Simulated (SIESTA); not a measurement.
BAs:

```
As B
1.0
     0.00000    2.38850    2.38850
     2.38850    0.00000    2.38850
     2.38850    2.38850    0.00000
As B
1 1
Direct
  0.75000 0.75000 0.75000
  0.00000 0.00000 0.00000
```

Base run:

- Program: SIESTA 5.4.2
- Functional: RPBE
- Potentials or basis: PseudoDojo 0.4 standard (PBE files)
- Basis: DZP (energy shift 0.002 Ry)
- Grid cutoff: 500 Ry
- Energy shift: 0.002 Ry
- k mesh: 10 × 10 × 10
- Occupations: fermi-dirac, width 0.05 eV
- Spin: no spin polarisation

Its results: band gap on the k mesh 1.53 eV, indirect (least direct gap 3.43 eV); pressure 9.1 GPa.

Task: After a change of settings the same cell gave: band gap on the k mesh 1.42 eV, indirect (least direct gap 3.39 eV); pressure 3.1 GPa. Which change was it?
A. functional from RPBE to PBE; potentials or basis from PseudoDojo 0.4 standard (PBE files) to SG15 1.2 NC or PseudoDojo by element (PBE files); valence electrons from 18 to 8
B. functional from RPBE to PBE; basis from DZP (energy shift 0.002 Ry) to TZP (energy shift 0.002 Ry)
C. functional from RPBE to AM05; potentials or basis from PseudoDojo 0.4 standard (PBE files) to PseudoDojo 0.4 standard (PBEsol files)
D. functional from RPBE to PBE; basis from DZP (energy shift 0.002 Ry) to TZDP (energy shift 0.002 Ry)

Result: C.

Caveats: semicore shells carry a single zeta, which can move pressures by several GPa and volumes by a few percent; the potentials were made for another functional, which shifts forces and pressure; the basis of atomic orbitals isn't converged, which shifts pressures, moduli and gaps; the run breaks the cell's symmetry a little (some runs).

Not every run made on this cell is shown here.

Cost: 9 timed runs behind this (inputs of 2 atoms) took 32 s to 2.2 min of wall time each (median 56 s), on one thread of various AMD EPYC, Arm Neoverse and Intel Xeon processors. Of these: AM05 band structure, 38 s; RPBE band structure, 56 s; PBE single point, 58 s; PBE band structure (3 runs), 32 s to 2.2 min each. Launch command of the longest: `siesta < BAs.fdf > BAs.out 2>&1`. This isn't a like-for-like benchmark. The hosts were shared with other jobs.
